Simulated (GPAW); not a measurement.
Runs of GPAW 26.7.0 on ScAl3. Symmetry: Pm-3m, No. 221, cubic system. The conventional cell has a = 4.088 Å, b = 4.088 Å, c = 4.088 Å, α = 90.00°, β = 90.00°, γ = 90.00°. Around Sc (site symmetry m-3m) lie 12 Al at 2.89 Å. Al (site symmetry 4/mmm) has 4 Sc at 2.89 Å and 8 Al at 2.89 Å as nearest neighbours. The cell is a database's computed one.

| task | level | potentials or basis | cell | smearing | optimizer | fmax | max steps | convergence | gap on the mesh (eV) | pressure (GPa) | relaxed volume (Å³/atom) |
| --- | --- | --- | --- | --- | --- | --- | --- | --- | --- | --- | --- |
| relaxation of cell and atoms | PBE+D4 | GPAW PAW data sets (gpaw-data 1.2.1), pw | relaxed | fermi-dirac 0.05 eV | LBFGS | 0.02 eV/Å | 60 | density=1e-05 forces=0.0001 | none | 0.0 | (a) |
| relaxation of cell and atoms | PBEsol+D3(BJ) | PAW data sets generated in the run's folder for this functional, pw | relaxed | fermi-dirac 0.05 eV | LBFGS | 0.02 eV/Å | 60 | density=1e-05 forces=0.0001 | none | 0.0 | 16.26 |
| relaxation of cell and atoms | PBE+D3(BJ) | GPAW PAW data sets (gpaw-data 1.2.1), pw | relaxed | fermi-dirac 0.05 eV | LBFGS | 0.05 eV/Å | 60 | density=1e-05 forces=0.0001 | none | 0.1 | 16.59 |
| single point | PBE | GPAW PAW data sets (gpaw-data 1.2.1), pw | as given | gaussian 0.013 eV | - | - | - | - | none | 1.1 | - |
| single point | PBE | GPAW PAW data sets (gpaw-data 1.2.1), pw | as given | gaussian 0.026 eV | - | - | - | - | none | 1.1 | - |

Alike in all rows: no spin polarisation; k mesh 7 × 7 × 7; cutoff (eV) 600.

Question: Estimate the missing entries.

Answer: (a) 16.69.

Caveats: the real-space grid changes only in steps as the cell moves (some runs); pairwise dispersion overbinds metals, which lowers pressure and volume (some runs).

A gap of «none» marks a metal or a gap under the smearing width.

Wall times with 4 atoms in the input: PBE single point (2 runs), 20 s each; PBE+D3(BJ) cell relaxation, 55 s; PBE+D4 cell relaxation, 57 s; PBEsol+D3(BJ) cell relaxation, 75 s. They ran on one thread of Arm Neoverse V1. The times give a sense of scale, and aren't a controlled comparison. The hosts were shared with other jobs, which can slow a run.
